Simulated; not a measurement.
## From the elastic tensor of Al3Cu at 25 GPa (stress–strain coefficients) to moduli and sound speeds

The calculation used DFT PBE, scalar-relativistic, plane waves, PAW. Cutoff 420 eV, 16×16×6 k-points (Γ-centred), Fermi-Dirac smearing of 0.15 eV. No spin polarisation.

Symmetry: P4/mmm, No. 123, tetragonal system. The conventional cell has a = 2.646 Å, b = 2.646 Å, c = 7.196 Å, α = 90.00°, β = 90.00°, γ = 90.00°. Around Al (site symmetry 4/mmm) lie 12 Al at 2.65 to 2.70 Å. Around Al (site symmetry 4mm) lie 4 Cu at 2.49 Å and 8 Al at 2.65 to 2.70 Å. Around Cu (site symmetry 4/mmm) lie 8 Al at 2.49 Å and 4 Cu at 2.65 Å.

In a metal, frequencies and elastic constants depend on the k mesh and the smearing, soft modes and shear constants most. Other phases may be more stable at this pressure.

Relaxed-ion constants (GPa, on the Cartesian axes of the calculation):
C11 = 282.2, C12 = 159.5, C13 = 139.9, C22 = 282.2, C23 = 139.9, C33 = 300.4, C44 = 96.4, C55 = 96.4, C66 = 52.4 GPa; the others vanish.

Density 4.761 g/cm³; 4 atoms in 50.40 Å³.

The values that follow are for a polycrystal of randomly turned grains, by Hill's mean where one number stands.

With S = C⁻¹: B_V = (C11+C22+C33+2(C12+C13+C23))/9, G_V = (C11+C22+C33−C12−C13−C23+3(C44+C55+C66))/15, 1/B_R = S11+S22+S33+2(S12+S13+S23), 15/G_R = 4(S11+S22+S33−S12−S13−S23)+3(S44+S55+S66); Hill is their mean. Then v_l = √((B+4G/3)/ρ), v_t = √(G/ρ), v_m = [(2/v_t³+1/v_l³)/3]^(−1/3) and Θ = (ħ/k_B)·v_m·(6π²n/V)^(1/3) for n atoms in the volume V; E = 9BG/(3B+G), ν = (3B−2G)/(2(3B+G)) and A^U = 5G_V/G_R + B_V/B_R − 6.

- Bulk modulus, Voigt / Reuss / Hill: 193.7 / 193.7 / 193.7 GPa
- Shear modulus, Voigt / Reuss / Hill: 77.4 / 72.9 / 75.2 GPa
- Young's modulus: 200 GPa
- Poisson ratio: 0.328
- Pugh ratio B/G: 2.58
- Universal anisotropy index: 0.31
- Longitudinal and transverse sound speeds: 7857 and 3974 m/s
- Debye temperature from the mean sound speed: 570 K

Whether Al3Cu exists in this form wasn't checked.

Cost: 1 run of about 3 core-minutes, on AMD EPYC 9R45 (Zen 5) (shared hosts).

The anisotropy lies in shear, not in compression: the Voigt and Reuss bulk moduli coincide, so the layered order hardly shows under hydrostatic load, whereas C44 = 96.4 GPa far exceeds C66 = 52.4 GPa. The structure is an ordered, slightly distorted fcc stacking, and in these axes C66 corresponds to the tetragonal shear of the fcc parent, which is typically soft in close-packed metals. The stiffer shear between layers probably also reflects the short Al–Cu contacts at 2.49 Å, which link unlike planes, while the contacts within each plane are longer and join like atoms.

The Pugh ratio of 2.58 and the Poisson ratio of 0.328 would conventionally suggest ductility, but compression itself tends to raise the bulk modulus more than the shear modulus, so neither supports a claim about the alloy at ambient pressure. The constants satisfy the Born conditions for a tetragonal crystal, which establishes stability against small homogeneous strains but leaves open phonon instabilities at finite wavevector.
